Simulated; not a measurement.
The following input was run with an electronic-structure code.

```yaml
crystal:
  lattice:
    - [2.6697137337, 0.0, 0.0]
    - [0.0, 9.9103298798, 0.0]
    - [0.0, 0.0, 22.1322961733]
  atoms:
    - { symbol: O, position: [0.5, 0.1098415118, 0.3388713011] }
    - { symbol: O, position: [0.5, 0.6098415118, 0.3388713011] }
    - { symbol: W, position: [0.0, 0.0, 0.3880557873] }
    - { symbol: W, position: [0.0, 0.5, 0.3880557873] }
    - { symbol: O, position: [0.5, 0.3901584882, 0.4372402736] }
    - { symbol: O, position: [0.5, 0.8901584882, 0.4372402736] }
    - { symbol: O, position: [0.0, 0.1401584882, 0.4508155138] }
    - { symbol: O, position: [0.0, 0.6401584882, 0.4508155138] }
    - { symbol: W, position: [0.5244678346, 0.2539370088, 0.5007811833] }
    - { symbol: W, position: [0.5098296711, 0.7491400941, 0.497568061] }
    - { symbol: O, position: [-0.0118331916, 0.35454223, 0.550342783] }
    - { symbol: O, position: [0.0123545801, 0.8639406753, 0.5522536871] }
    - { symbol: O, position: [0.4983183471, 0.1168655231, 0.5692973593] }
    - { symbol: O, position: [0.5068059825, 0.6225674623, 0.5704420442] }
    - { symbol: W, position: [-0.0881239266, 0.0067509278, 0.5934740244] }
    - { symbol: W, position: [-0.0316715455, 0.5158630096, 0.611783168] }
    - { symbol: O, position: [0.5835089499, 0.4912682048, 0.6845823186] }
    - { symbol: O, position: [0.4306432634, 0.9642711431, 0.6425076167] }
basis:
  ecutwfc: 420
kpoints:
  mp_grid: { grid: [13, 4, 1] }
hamiltonian:
  xc: pbesol
scf:
  occupations: { method: gaussian, width: 0.1 }
output:
  forces: true
  eigenvalues: true
relax:
  adjacent_minimum: "off"
  f_tol: 0.02
  max_steps: 90
  constraints: [{ sites: [0, 1, 2, 3, 4, 5, 6, 7] }]
efield:
  axis: 3
  dipole_correction: true
  ramp_width: 0.04
```

Run as
```bash
dft run input.yaml --threads 4 --pin off --max-ram 10240MiB --backend cpu --events-out ev --progress --plain --runs-dir out
```

Computed with DFT PBEsol, scalar-relativistic, plane waves, PAW.

From the run's log, abridged (iterations and final results):

```
SCF iter   1: F=—  HF=-68261.433758 eV  |F-HF|=—  |Δ(HF+E_count)|=         —  Δρ=1.34e-2  dr2=2.35e0  ethr=1.77e-3  p=0.005 e·Å  D=1.45e-3 V/Å  ΔV_dip=-0.03 eV  dr2_dipole=2.38e-1  V_vac-E_F(+/−)=5.51/5.55 eV  ⟨swp⟩=7.4  Hψ=12008  notcnv=0  defer=3
efield: sawtooth ramp at fractional position 0.9917 (placed from the atoms, in the widest stretch of the axis that holds none; the zero of the levels goes with the place), width 0.0400; the density the first Hamiltonian is built on has a dipole p = 0.005 e·Å; the dipole correction subtracts the counter field D = 1.45e-3 V/Å, which shifts the + side's vacuum level by -0.03 eV against the − side's; the planar-averaged density in the ramp window peaks in size at 1.5e-5 e/Å³
SCF iter   2: F=—  HF=-68261.530665 eV  |F-HF|=—  |Δ(HF+E_count)|=   9.69e-2  Δρ=1.69e-2  dr2=5.40e0  ethr=1.51e-3  p=-0.098 e·Å  D=-3.04e-2 V/Å  ΔV_dip=0.67 eV  dr2_dipole=1.12e0  V_vac-E_F(+/−)=5.99/5.32 eV  ⟨swp⟩=2.1  Hψ=4538  notcnv=0  defer=220  recentre
SCF iter   3: F=—  HF=-68261.210757 eV  |F-HF|=—  |Δ(HF+E_count)|=   3.20e-1  Δρ=3.87e-3  dr2=2.78e-1  ethr=1.51e-3  p=-0.023 e·Å  D=-7.23e-3 V/Å  ΔV_dip=0.16 eV  dr2_dipole=3.54e-2  V_vac-E_F(+/−)=5.70/5.54 eV  ⟨swp⟩=2.1  Hψ=4353  notcnv=0  defer=190
SCF iter   4: F=—  HF=-68261.197527 eV  |F-HF|=—  |Δ(HF+E_count)|=   1.32e-2  Δρ=1.24e-3  dr2=1.07e-2  ethr=1.78e-4  p=-0.034 e·Å  D=-1.04e-2 V/Å  ΔV_dip=0.23 eV  dr2_dipole=5.41e-4  V_vac-E_F(+/−)=5.76/5.53 eV  ⟨swp⟩=1.3  Hψ=3035  notcnv=0  defer=192
SCF iter   5: F=—  HF=-68261.195809 eV  |F-HF|=—  |Δ(HF+E_count)|=   1.72e-3  Δρ=2.80e-4  dr2=1.13e-3  ethr=6.85e-6  p=-0.034 e·Å  D=-1.06e-2 V/Å  ΔV_dip=0.24 eV  dr2_dipole=5.65e-5  V_vac-E_F(+/−)=5.76/5.53 eV  ⟨swp⟩=2.2  Hψ=3838  notcnv=0  defer=192
SCF iter   6: F=—  HF=-68261.196096 eV  |F-HF|=—  |Δ(HF+E_count)|=   2.88e-4  Δρ=1.37e-4  dr2=1.98e-4  ethr=7.25e-7  p=-0.035 e·Å  D=-1.07e-2 V/Å  ΔV_dip=0.24 eV  dr2_dipole=3.39e-7  V_vac-E_F(+/−)=5.76/5.52 eV  ⟨swp⟩=2.0  Hψ=3851  notcnv=0  defer=192
SCF iter   7: F=—  HF=-68261.196177 eV  |F-HF|=—  |Δ(HF+E_count)|=   8.09e-5  Δρ=5.17e-5  dr2=2.60e-5  ethr=1.27e-7  p=-0.034 e·Å  D=-1.05e-2 V/Å  ΔV_dip=0.23 eV  dr2_dipole=4.56e-7  V_vac-E_F(+/−)=5.76/5.52 eV  ⟨swp⟩=2.1  Hψ=3516  notcnv=0  defer=192
SCF iter   8: F=-68261.196182 eV  HF=-68261.196181 eV  |F-HF|=1.59e-6  |Δ(HF+E_count)|=   3.26e-6  Δρ=1.54e-5  dr2=1.73e-6  ethr=6.41e-9  p=-0.034 e·Å  D=-1.05e-2 V/Å  ΔV_dip=0.23 eV  dr2_dipole=1.60e-8  V_vac-E_F(+/−)=5.76/5.52 eV  ⟨swp⟩=18.0  Hψ=13810  notcnv=0
SCF iter   9: F=-68261.196183 eV  HF=-68261.196183 eV  |F-HF|=4.76e-7  |Δ(HF+E_count)|=   2.05e-6  Δρ=6.34e-6  dr2=3.38e-7  ethr=1.11e-9  p=-0.034 e·Å  D=-1.05e-2 V/Å  ΔV_dip=0.23 eV  dr2_dipole=4.44e-9  V_vac-E_F(+/−)=5.75/5.52 eV  ⟨swp⟩=3.3  Hψ=9226  notcnv=0
SCF 1 converged in 9 iterations: F = -68261.196183 eV  dr2 = 3.38e-7
relax step   1: F+E_penalty+E_count = -68261.19618315 eV  Δ(F+E_penalty+E_count) = +0.000e0 eV  max|allowed force component| = 1.055e1 eV/Å  Δτ_max = 0.0000 Å  (9 SCF iters, dr2 threshold 1.00e-5 eV, accepted)
Initial density: handed on by an earlier stage of this run
Initial wavefunctions: those handed on with the density
SCF iter   1: F=—  HF=-68265.232075 eV  |F-HF|=—  |Δ(HF+E_count)|=         —  Δρ=1.26e-2  dr2=7.86e-1  ethr=5.04e-4  p=-0.034 e·Å  D=-1.05e-2 V/Å  ΔV_dip=0.23 eV  dr2_dipole=1.77e-3  V_vac-E_F(+/−)=5.80/5.57 eV  ⟨swp⟩=1.2  Hψ=9959  notcnv=0  defer=211
efield: sawtooth ramp at fractional position 0.9917 (handed on by an earlier solve), width 0.0400; the density the first Hamiltonian is built on has a dipole p = -0.034 e·Å; the dipole correction subtracts the counter field D = -1.05e-2 V/Å, which shifts the + side's vacuum level by +0.23 eV against the − side's; the planar-averaged density in the ramp window peaks in size at 1.4e-6 e/Å³
SCF iter   2: F=—  HF=-68265.039983 eV  |F-HF|=—  |Δ(HF+E_count)|=   1.92e-1  Δρ=5.86e-3  dr2=2.38e-1  ethr=5.04e-4  p=-0.045 e·Å  D=-1.39e-2 V/Å  ΔV_dip=0.31 eV  dr2_dipole=2.06e-2  V_vac-E_F(+/−)=5.84/5.53 eV  ⟨swp⟩=2.8  Hψ=4757  notcnv=0  defer=211
SCF iter   3: F=—  HF=-68264.988954 eV  |F-HF|=—  |Δ(HF+E_count)|=   5.10e-2  Δρ=1.30e-3  dr2=1.65e-2  ethr=1.53e-4  p=-0.035 e·Å  D=-1.09e-2 V/Å  ΔV_dip=0.24 eV  dr2_dipole=2.87e-4  V_vac-E_F(+/−)=5.80/5.56 eV  ⟨swp⟩=2.1  Hψ=4716  notcnv=0  defer=212
SCF iter   4: F=—  HF=-68264.987685 eV  |F-HF|=—  |Δ(HF+E_count)|=   1.27e-3  Δρ=5.37e-4  dr2=3.71e-3  ethr=1.06e-5  p=-0.037 e·Å  D=-1.16e-2 V/Å  ΔV_dip=0.26 eV  dr2_dipole=6.62e-4  V_vac-E_F(+/−)=5.81/5.55 eV  ⟨swp⟩=2.8  Hψ=4451  notcnv=0  defer=215
SCF iter   5: F=—  HF=-68264.987531 eV  |F-HF|=—  |Δ(HF+E_count)|=   1.54e-4  Δρ=1.66e-4  dr2=2.84e-4  ethr=2.38e-6  p=-0.037 e·Å  D=-1.15e-2 V/Å  ΔV_dip=0.25 eV  dr2_dipole=4.06e-5  V_vac-E_F(+/−)=5.81/5.56 eV  ⟨swp⟩=2.2  Hψ=3494  notcnv=0  defer=215
SCF iter   6: F=-68264.987492 eV  HF=-68264.987519 eV  |F-HF|=2.75e-5  |Δ(HF+E_count)|=   1.18e-5  Δρ=5.50e-5  dr2=3.73e-5  ethr=6.41e-8  p=-0.037 e·Å  D=-1.14e-2 V/Å  ΔV_dip=0.25 eV  dr2_dipole=6.27e-6  V_vac-E_F(+/−)=5.81/5.56 eV  ⟨swp⟩=17.8  Hψ=15152  notcnv=0
SCF 2 converged in 6 iterations: F = -68264.987492 eV  dr2 = 3.73e-5
relax step   2: F+E_penalty+E_count = -68264.98749167 eV  Δ(F+E_penalty+E_count) = -3.791e0 eV  max|allowed force component| = 4.198e0 eV/Å  Δτ_max = 0.1945 Å  (6 SCF iters, dr2 threshold 1.00e-4 eV, accepted)
SCF iter   1: F=—  HF=-68266.184616 eV  |F-HF|=—  |Δ(HF+E_count)|=         —  Δρ=9.52e-3  dr2=3.28e-1  ethr=2.11e-4  p=-0.037 e·Å  D=-1.14e-2 V/Å  ΔV_dip=0.25 eV  dr2_dipole=4.28e-3  V_vac-E_F(+/−)=5.80/5.55 eV  ⟨swp⟩=1.8  Hψ=9425  notcnv=0  defer=182
efield: sawtooth ramp at fractional position 0.9917 (handed on by an earlier solve), width 0.0400; the density the first Hamiltonian is built on has a dipole p = -0.037 e·Å; the dipole correction subtracts the counter field D = -1.14e-2 V/Å, which shifts the + side's vacuum level by +0.25 eV against the − side's; the planar-averaged density in the ramp window peaks in size at 8.2e-7 e/Å³
SCF iter   2: F=—  HF=-68266.118251 eV  |F-HF|=—  |Δ(HF+E_count)|=   6.64e-2  Δρ=4.08e-3  dr2=1.29e-1  ethr=2.10e-4  p=-0.065 e·Å  D=-2.00e-2 V/Å  ΔV_dip=0.44 eV  dr2_dipole=7.11e-4  V_vac-E_F(+/−)=6.01/5.56 eV  ⟨swp⟩=2.8  Hψ=4971  notcnv=0  defer=182
SCF iter   3: F=—  HF=-68266.087267 eV  |F-HF|=—  |Δ(HF+E_count)|=   3.10e-2  Δρ=9.90e-4  dr2=5.92e-3  ethr=8.26e-5  p=-0.050 e·Å  D=-1.55e-2 V/Å  ΔV_dip=0.34 eV  dr2_dipole=3.79e-5  V_vac-E_F(+/−)=5.91/5.56 eV  ⟨swp⟩=2.0  Hψ=4613  notcnv=0  defer=182
SCF iter   4: F=—  HF=-68266.086455 eV  |F-HF|=—  |Δ(HF+E_count)|=   8.12e-4  Δρ=5.63e-4  dr2=1.84e-3  ethr=3.79e-6  p=-0.051 e·Å  D=-1.57e-2 V/Å  ΔV_dip=0.35 eV  dr2_dipole=8.90e-5  V_vac-E_F(+/−)=5.91/5.56 eV  ⟨swp⟩=3.0  Hψ=5559  notcnv=0  defer=203
   ...
relax step   5: F+E_penalty+E_count = -68266.42608898 eV  Δ(F+E_penalty+E_count) = -4.690e-2 eV  max|allowed force component| = 8.332e-2 eV/Å  Δτ_max = 0.1087 Å  (5 SCF iters, dr2 threshold 3.58e-5 eV, accepted)
SCF iter   1: F=—  HF=-68266.428287 eV  |F-HF|=—  |Δ(HF+E_count)|=         —  Δρ=8.11e-4  dr2=3.30e-3  ethr=1.94e-5  p=-0.060 e·Å  D=-1.85e-2 V/Å  ΔV_dip=0.41 eV  dr2_dipole=5.30e-5  V_vac-E_F(+/−)=5.96/5.55 eV  ⟨swp⟩=2.1  Hψ=4612  notcnv=0  defer=124
efield: sawtooth ramp at fractional position 0.9917 (handed on by an earlier solve), width 0.0400; the density the first Hamiltonian is built on has a dipole p = -0.060 e·Å; the dipole correction subtracts the counter field D = -1.85e-2 V/Å, which shifts the + side's vacuum level by +0.41 eV against the − side's; the planar-averaged density in the ramp window peaks in size at 4.1e-7 e/Å³
SCF iter   2: F=—  HF=-68266.427514 eV  |F-HF|=—  |Δ(HF+E_count)|=   7.72e-4  Δρ=4.49e-4  dr2=1.18e-3  ethr=2.12e-6  p=-0.059 e·Å  D=-1.83e-2 V/Å  ΔV_dip=0.41 eV  dr2_dipole=5.47e-6  V_vac-E_F(+/−)=5.95/5.55 eV  ⟨swp⟩=3.0  Hψ=5173  notcnv=0  defer=141
SCF iter   3: F=—  HF=-68266.427141 eV  |F-HF|=—  |Δ(HF+E_count)|=   3.74e-4  Δρ=8.39e-5  dr2=4.91e-5  ethr=7.55e-7  p=-0.059 e·Å  D=-1.83e-2 V/Å  ΔV_dip=0.41 eV  dr2_dipole=8.46e-8  V_vac-E_F(+/−)=5.95/5.55 eV  ⟨swp⟩=2.2  Hψ=4318  notcnv=0  defer=141
SCF iter   4: F=—  HF=-68266.427060 eV  |F-HF|=—  |Δ(HF+E_count)|=   8.02e-5  Δρ=2.97e-5  dr2=5.56e-6  ethr=3.14e-8  p=-0.059 e·Å  D=-1.83e-2 V/Å  ΔV_dip=0.40 eV  dr2_dipole=6.68e-8  V_vac-E_F(+/−)=5.95/5.55 eV  ⟨swp⟩=3.0  Hψ=5118  notcnv=0  defer=141
SCF iter   5: F=-68266.427062 eV  HF=-68266.427061 eV  |F-HF|=3.33e-7  |Δ(HF+E_count)|=   7.47e-7  Δρ=7.34e-6  dr2=3.30e-7  ethr=2.78e-10  p=-0.059 e·Å  D=-1.83e-2 V/Å  ΔV_dip=0.40 eV  dr2_dipole=1.63e-8  V_vac-E_F(+/−)=5.95/5.55 eV  ⟨swp⟩=13.1  Hψ=14605  notcnv=0
SCF 6 converged in 5 iterations: F = -68266.427062 eV  dr2 = 3.30e-7
relax step   6: F+E_penalty+E_count = -68266.42706156 eV  Δ(F+E_penalty+E_count) = -9.726e-4 eV  max|allowed force component| = 2.819e-2 eV/Å  Δτ_max = 0.0225 Å  (5 SCF iters, dr2 threshold 4.34e-7 eV, accepted)
SCF iter   1: F=—  HF=-68266.427326 eV  |F-HF|=—  |Δ(HF+E_count)|=         —  Δρ=2.80e-4  dr2=3.99e-4  ethr=2.53e-6  p=-0.059 e·Å  D=-1.83e-2 V/Å  ΔV_dip=0.40 eV  dr2_dipole=1.54e-5  V_vac-E_F(+/−)=5.95/5.55 eV  ⟨swp⟩=2.0  Hψ=4497  notcnv=0
efield: sawtooth ramp at fractional position 0.9917 (handed on by an earlier solve), width 0.0400; the density the first Hamiltonian is built on has a dipole p = -0.059 e·Å; the dipole correction subtracts the counter field D = -1.83e-2 V/Å, which shifts the + side's vacuum level by +0.40 eV against the − side's; the planar-averaged density in the ramp window peaks in size at 3.3e-7 e/Å³
SCF iter   2: F=—  HF=-68266.427223 eV  |F-HF|=—  |Δ(HF+E_count)|=   1.04e-4  Δρ=1.59e-4  dr2=1.51e-4  ethr=2.56e-7  p=-0.058 e·Å  D=-1.79e-2 V/Å  ΔV_dip=0.40 eV  dr2_dipole=6.08e-7  V_vac-E_F(+/−)=5.94/5.55 eV  ⟨swp⟩=2.7  Hψ=4941  notcnv=0
SCF iter   3: F=—  HF=-68266.427185 eV  |F-HF|=—  |Δ(HF+E_count)|=   3.76e-5  Δρ=3.17e-5  dr2=1.45e-5  ethr=9.66e-8  p=-0.058 e·Å  D=-1.80e-2 V/Å  ΔV_dip=0.40 eV  dr2_dipole=1.99e-6  V_vac-E_F(+/−)=5.95/5.55 eV  ⟨swp⟩=2.2  Hψ=4190  notcnv=0
SCF iter   4: F=—  HF=-68266.427105 eV  |F-HF|=—  |Δ(HF+E_count)|=   7.98e-5  Δρ=7.52e-6  dr2=4.60e-7  ethr=9.28e-9  p=-0.058 e·Å  D=-1.80e-2 V/Å  ΔV_dip=0.40 eV  dr2_dipole=1.95e-9  V_vac-E_F(+/−)=5.95/5.55 eV  ⟨swp⟩=2.6  Hψ=3699  notcnv=0
SCF iter   5: F=-68266.427106 eV  HF=-68266.427106 eV  |F-HF|=9.59e-8  |Δ(HF+E_count)|=   4.80e-7  Δρ=3.04e-6  dr2=7.63e-8  ethr=6.41e-11  p=-0.058 e·Å  D=-1.80e-2 V/Å  ΔV_dip=0.40 eV  dr2_dipole=1.31e-8  V_vac-E_F(+/−)=5.95/5.55 eV  ⟨swp⟩=13.4  Hψ=13391  notcnv=0
SCF 7 converged in 5 iterations: F = -68266.427106 eV  dr2 = 7.63e-8
relax step   7: F+E_penalty+E_count = -68266.42710599 eV  Δ(F+E_penalty+E_count) = -4.442e-5 eV  max|allowed force component| = 2.601e-2 eV/Å  Δτ_max = 0.0057 Å  (5 SCF iters, accepted)
SCF iter   1: F=—  HF=-68266.427234 eV  |F-HF|=—  |Δ(HF+E_count)|=         —  Δρ=8.37e-5  dr2=3.92e-5  ethr=2.31e-7  p=-0.058 e·Å  D=-1.80e-2 V/Å  ΔV_dip=0.40 eV  dr2_dipole=8.07e-7  V_vac-E_F(+/−)=5.95/5.55 eV  ⟨swp⟩=2.0  Hψ=4655  notcnv=0
efield: sawtooth ramp at fractional position 0.9917 (handed on by an earlier solve), width 0.0400; the density the first Hamiltonian is built on has a dipole p = -0.058 e·Å; the dipole correction subtracts the counter field D = -1.80e-2 V/Å, which shifts the + side's vacuum level by +0.40 eV against the − side's; the planar-averaged density in the ramp window peaks in size at 3.2e-7 e/Å³
SCF iter   2: F=—  HF=-68266.427144 eV  |F-HF|=—  |Δ(HF+E_count)|=   9.08e-5  Δρ=4.43e-5  dr2=1.59e-5  ethr=2.51e-8  p=-0.059 e·Å  D=-1.81e-2 V/Å  ΔV_dip=0.40 eV  dr2_dipole=8.44e-8  V_vac-E_F(+/−)=5.95/5.55 eV  ⟨swp⟩=2.6  Hψ=4561  notcnv=0
SCF iter   3: F=—  HF=-68266.427141 eV  |F-HF|=—  |Δ(HF+E_count)|=   2.19e-6  Δρ=9.52e-6  dr2=1.86e-6  ethr=1.02e-8  p=-0.058 e·Å  D=-1.81e-2 V/Å  ΔV_dip=0.40 eV  dr2_dipole=3.08e-7  V_vac-E_F(+/−)=5.95/5.55 eV  ⟨swp⟩=2.1  Hψ=3704  notcnv=0
SCF iter   4: F=-68266.427142 eV  HF=-68266.427142 eV  |F-HF|=7.19e-8  |Δ(HF+E_count)|=   2.73e-7  Δρ=2.35e-6  dr2=3.72e-8  ethr=6.41e-11  p=-0.059 e·Å  D=-1.81e-2 V/Å  ΔV_dip=0.40 eV  dr2_dipole=2.99e-9  V_vac-E_F(+/−)=5.95/5.55 eV  ⟨swp⟩=10.1  Hψ=13516  notcnv=0
SCF 8 converged in 4 iterations: F = -68266.427142 eV  dr2 = 3.72e-8
relax step   8: F+E_penalty+E_count = -68266.42714167 eV  Δ(F+E_penalty+E_count) = -3.569e-5 eV  max|allowed force component| = 2.009e-3 eV/Å  Δτ_max = 0.0014 Å  (4 SCF iters, accepted)
SCF converged after 4 iterations
Free energy (F): -68266.427142 eV
Harris-Foulkes:  -68266.427142 eV  (|F-HF|=7.19e-8)
Internal energy: -68266.402062 eV  (E = F + TS)
E sigma→0 (E₀):  -68266.414602 eV
Entropy (-TS):   -0.025080 eV (-1.393 meV/atom)
Fermi energy:    1.251434 eV
Dipole field:    D = -0.018125 V/Å  (p = -0.058655 e·Å, saw-weighted, corrected)
Work function:   Φ+ = 5.9482 eV   Φ− = 5.5470 eV
Levels:          The Fermi level and band energies are counted from a zero that moves with the ramp; work functions are not
--- Per-component energies (eV) ---
  E_band       = -3072.968629
  E_kinetic    = 4793.962397
  E_local      = -143121.941935  (includes V_loc(G=0)·N_el)
  E_nonlocal   = 599.252913
  E_hartree    = 69191.439541
  E_xc         = -2452.594719
  E_vxc        = -2536.200589  (∫ρ·V_xc dr)
  E_paw        = -52443.900436  (= ΣΔE_a)
  E_vpaw       = -1190.246486  (= ΣTr[D̂ρ^β])
  E_aug_tail   = 0.028908  (compensation charges beyond the density's cutoff)
  E_efield     = 0.000532  (sawtooth field / dipole correction)
  E_vefield    = -0.721243  (∫n·V_field dr)
  E_ewald      = 55165.596529
  E_core_change = 1.754208  (= ΣΔE_core)
  E_smearing   = -0.025080  (= −TS)
--- Forces (eV/Å), atoms counted from 1 ---
  atom   1  O     -0.00000028    -2.66671373     1.74229751
  atom   2  O      0.00000120    -2.66672386     1.74229936
  atom   3  W     -0.00002043     4.81320094    -1.63437764
  atom   4  W      0.00002811     4.81319228    -1.63441956
  atom   5  O      0.00000598    -0.91276855     0.21459853
  atom   6  O     -0.00000359    -0.91281783     0.21457103
  atom   7  O      0.00011080    -1.23290809    -0.32343154
  atom   8  O     -0.00008550    -1.23308206    -0.32357323
  atom   9  W     -0.00023335    -0.00028221     0.00200944
  atom  10  W      0.00018775    -0.00021690     0.00182696
  atom  11  O      0.00006289     0.00098488    -0.00196772
  atom  12  O     -0.00008992     0.00125289    -0.00151950
  atom  13  O     -0.00010718    -0.00095833    -0.00038248
  atom  14  O      0.00006161    -0.00076686    -0.00012565
  atom  15  W      0.00008692    -0.00122429     0.00170637
  atom  16  W      0.00000649    -0.00165930     0.00155555
  atom  17  O     -0.00001978     0.00103007    -0.00056786
  atom  18  O     -0.00000027     0.00072750    -0.00062598
--- Band table (eV; the first three rows and the last of 27) ---
  k-point 0: bands = ["-74.3321", "-74.3321", "-74.2403", "-74.2403", "-74.1346", "-74.1345", "-39.0410", "-39.0389", "-38.7988", "-38.7971", "-38.6923", "-38.6917", "-38.6076", "-38.6005", "-38.5690", "-38.5629", "-38.4502", "-38.4482", "-37.9653", "-37.9650", "-37.8271", "-37.8259", "-37.7978", "-37.7965", "-20.3491", "-20.0384", "-19.7840", "-19.5093", "-19.4638", "-19.4432", "-19.0791", "-18.9944", "-17.7316", "-17.7074", "-16.8501", "-16.8424", "-8.4124", "-8.3527", "-8.0455", "-7.9401", "-7.2498", "-7.0634", "-6.9509", "-6.2465", "-6.1203", "-5.8104", "-5.6312", "-5.5332", "-4.9767", "-4.9290", "-4.8639", "-4.7732", "-4.7458", "-4.4688", "-4.3267", "-4.3192", "-4.3151", "-3.9978", "-3. ...
  k-point 1: bands = ["-74.3321", "-74.3321", "-74.2403", "-74.2403", "-74.1346", "-74.1345", "-39.0407", "-39.0392", "-38.7985", "-38.7973", "-38.6922", "-38.6918", "-38.6066", "-38.6016", "-38.5681", "-38.5638", "-38.4499", "-38.4485", "-37.9652", "-37.9651", "-37.8269", "-37.8261", "-37.7976", "-37.7967", "-20.3155", "-20.1040", "-19.7596", "-19.6026", "-19.3828", "-19.3725", "-19.0952", "-19.0313", "-17.7270", "-17.7100", "-16.8490", "-16.8436", "-8.4036", "-8.3617", "-8.0313", "-7.9590", "-7.1884", "-7.0765", "-6.9127", "-6.3587", "-6.1266", "-6.1132", "-5.4640", "-5.1822", "-4.9782", "-4.9714", "-4.9390", "-4.8490", "-4.7865", "-4.4190", "-4.3160", "-4.3133", "-4.2133", "-3.9885", "-3. ...
  k-point 2: bands = ["-74.3321", "-74.3321", "-74.2403", "-74.2403", "-74.1346", "-74.1345", "-39.0400", "-39.0399", "-38.7979", "-38.7979", "-38.6921", "-38.6921", "-38.6041", "-38.6041", "-38.5659", "-38.5659", "-38.4492", "-38.4492", "-37.9652", "-37.9651", "-37.8265", "-37.8265", "-37.7971", "-37.7971", "-20.2232", "-20.2231", "-19.6962", "-19.6961", "-19.3151", "-19.3151", "-19.0984", "-19.0984", "-17.7175", "-17.7175", "-16.8463", "-16.8463", "-8.3827", "-8.3827", "-7.9973", "-7.9973", "-7.1101", "-7.1101", "-6.7113", "-6.7112", "-6.1392", "-6.1392", "-5.2725", "-5.2724", "-4.9570", "-4.9570", "-4.8175", "-4.8174", "-4.7070", "-4.7069", "-4.3121", "-4.3121", "-3.9747", "-3.9747", "-3. ...
  k-point 26: bands = ["-74.2458", "-74.2457", "-74.1576", "-74.1576", "-74.0506", "-74.0506", "-39.2557", "-39.2555", "-39.0196", "-39.0195", "-39.0139", "-39.0126", "-38.8829", "-38.8816", "-38.6671", "-38.6669", "-38.4563", "-38.4559", "-38.4374", "-38.4368", "-38.3743", "-38.3741", "-38.2478", "-38.2477", "-19.4801", "-19.4657", "-19.3315", "-19.3220", "-18.8897", "-18.8753", "-18.7405", "-18.7198", "-17.5028", "-17.5017", "-16.4600", "-16.4514", "-7.8665", "-7.8330", "-7.7237", "-7.6521", "-7.5491", "-7.5449", "-7.3462", "-7.3438", "-6.8195", "-6.8064", "-6.6290", "-6.3357", "-5.8755", "-5.8115", "-5.7925", "-5.7634", "-5.2294", "-5.0878", "-4.7331", "-4.6371", "-4.5648", "-4.4335", "-4 ...
--- Relaxed structure (8 steps of the walk, 8 accepted, 0 SCFs on fresh bases) ---
  F+E_penalty+E_count = -68266.42714167 eV   max|allowed force component| = 2.009e-3 eV/Å
  atoms:
    - { symbol: O, position: [0.5, 0.1098415118, 0.3388713011] }
    - { symbol: O, position: [0.5, 0.60984151, 0.3388713011] }
    - { symbol: W, position: [0.0, 0.0, 0.3880557873] }
    - { symbol: W, position: [0.0, 0.5, 0.3880557873] }
    - { symbol: O, position: [0.5, 0.39015848, 0.43724027] }
    - { symbol: O, position: [0.5, 0.8901584882, 0.43724027] }
    - { symbol: O, position: [0.0, 0.1401584882, 0.4508155138] }
    - { symbol: O, position: [0.0, 0.64015848, 0.4508155138] }
    - { symbol: W, position: [0.50000559, 0.25183950, 0.49818063] }
    - { symbol: W, position: [0.49999565, 0.75183865, 0.49818049] }
    - { symbol: O, position: [4.14091994e-7, 0.36138300, 0.55024297] }
    - { symbol: O, position: [7.42347888e-7, 0.86138186, 0.55024136] }
    - { symbol: O, position: [0.50000451, 0.12258562, 0.56983399] }
    - { symbol: O, position: [0.49999494, 0.62258352, 0.56983301] }
    - { symbol: W, position: [9.67736327e-7, -0.00010676, 0.60751761] }
    - { symbol: W, position: [-3.66603864e-6, 0.49989349, 0.60751838] }
    - { symbol: O, position: [0.49999682, 0.47927286, 0.66997192] }
    - { symbol: O, position: [0.50000122, 0.97928285, 0.66997188] }
```

The relaxation met its thresholds.

It took 6.9 min on 4 threads of Arm Neoverse V2, with other jobs on the host, peak memory 2.1 GiB.

Spin–orbit coupling is left out, which can shift energies with elements as heavy as these. Spin polarisation was left out, and a magnetic state may lie lower.